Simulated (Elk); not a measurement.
**Compton profiles of InHg (R-3m)**

```
In Hg
1.0
     1.79600    1.03692    4.35733
    -1.79600    1.03692    4.35733
     0.00000   -2.07384    4.35733
In Hg
1 1
Direct
  0.50000 0.50000 0.50000
  0.00000 0.00000 0.00000
```

Level of theory, where no other is named: LDA, all-electron APW+lo in Elk 11.2.3 with local patches, scalar-relativistic. k mesh 10×10×10, Fermi-Dirac smearing of 0.027 eV, RKmax 7.5. Cell and positions are as listed in the database, not relaxed.

The momentum density of the 37 electrons in bands (cores left out) is summed up to 8 bohr⁻¹ and integrated over planes: J(p) = ∬ ρ(p) d²p⊥, in electrons a cell per bohr⁻¹, impulse approximation, no correlation correction.

Problem. What are the directional profiles (Cartesian directions)?

Solution. 

```
p (bohr⁻¹)    J[x]    J[y]    J[z]
      0.00  11.790  11.788  11.726
      0.25  11.309  11.323  11.478
      0.50   9.922   9.908  10.043
      0.75   7.797   7.823   7.973
      1.00   6.895   6.909   6.910
      1.25   6.124   6.085   6.081
      1.50   5.156   5.144   5.140
      1.75   4.100   4.155   4.132
      2.00   3.237   3.241   3.225
      2.25   2.474   2.443   2.421
      2.50   1.783   1.779   1.778
      2.75   1.260   1.277   1.271
      3.00   0.909   0.904   0.906
      3.25   0.649   0.645   0.642
      3.50   0.453   0.456   0.456
      3.75   0.329   0.330   0.330
      4.00   0.249   0.248   0.248
```

Problem. How many electrons have |p| along the first direction under 4 bohr⁻¹?

Solution. Twice the area under J[x] is 34.21 (the cutoff trims the planes, and the coarse grid in p adds an error of a per cent or so) of 37; the rest lies at higher momentum, in the tails that orthogonality to the cores and any tightly bound shells give, or beyond the cutoff.

Known limits: no spin-orbit coupling on heavy atoms; this read-out of Elk was held against a second program or published values on a few crystals only; momentum cutoff trims the tails of tight shells; anisotropy of a metal carries mesh noise.

The Elk run behind this (2 atoms in its input, one SCF iteration) took 7.8 min of wall time on one thread of Arm Neoverse N1. The command was `OMP_NUM_THREADS=1 elk`. The host was shared with other jobs.
